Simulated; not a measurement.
Crystal: LaSb.

```
CELL_PARAMETERS angstrom
0.00000 3.24500 3.24500
3.24500 0.00000 3.24500
3.24500 3.24500 0.00000
ATOMIC_POSITIONS crystal
La 0.00000 0.00000 0.00000
Sb 0.50000 0.50000 0.50000
```

```yaml
Program: an electronic-structure code
Task: relaxation of cell and atoms
Functional: r2SCAN
Potentials_or_basis: built-in PAW
Cutoff: "500 eV (not typed: the program's choice for these potentials)"
k_mesh: 7 × 7 × 7
Occupations: fermi-dirac, width 0.05 eV
Spin: no spin polarisation
```

At the start: volume 34.17 Å³/atom.

**Question.** How do energy, volume and symmetry change on relaxing?

**Answer.** It ends after 5 steps and the volume is 35.34 Å³/atom (+3.4 %); space group Fm-3m (No. 225, to 0.05 Å).

Step by step:
| step | energy change (eV) | largest force (eV/Å) | volume (Å³) |
| --- | --- | --- | --- |
| 1 | 0.0000 | 0.0000 | 68.34 |
| 2 | -0.0058 | 0.0000 | 72.51 |
| 3 | -0.0138 | 0.0000 | 70.78 |
| 4 | -0.0139 | 0.0000 | 70.68 |
| 5 | -0.0142 | 0.0000 | 70.68 |

Final structure:
```
La Sb
1.0
     0.00000    3.28159    3.28159
     3.28159    0.00000    3.28159
     3.28159    3.28159    0.00000
La Sb
1 1
Direct
  0.00000 0.00000 0.00000
  0.50000 0.50000 0.50000
```

Caveat: the magnetic or orbital state may not be the lowest; the plane-wave basis is chosen anew once the cell has moved, so the energies of steps on either side of that aren't comparable; the PAW data sets come from PBE, with cores solved anew for the run's functional, which leaves a small shift of forces and pressure.

Time and hardware: the r2SCAN cell relaxation behind this (2 atoms in its input) took 4 s of wall time on 2 threads of AMD EPYC 9R45 (Zen 5), with a peak memory of 0.61 GiB. Command: `dft run input.yaml --threads 2 --pin off --max-ram 5632MiB --backend cpu --events-out ev --progress --plain --runs-dir out`. The host was shared, and the program was a development build.
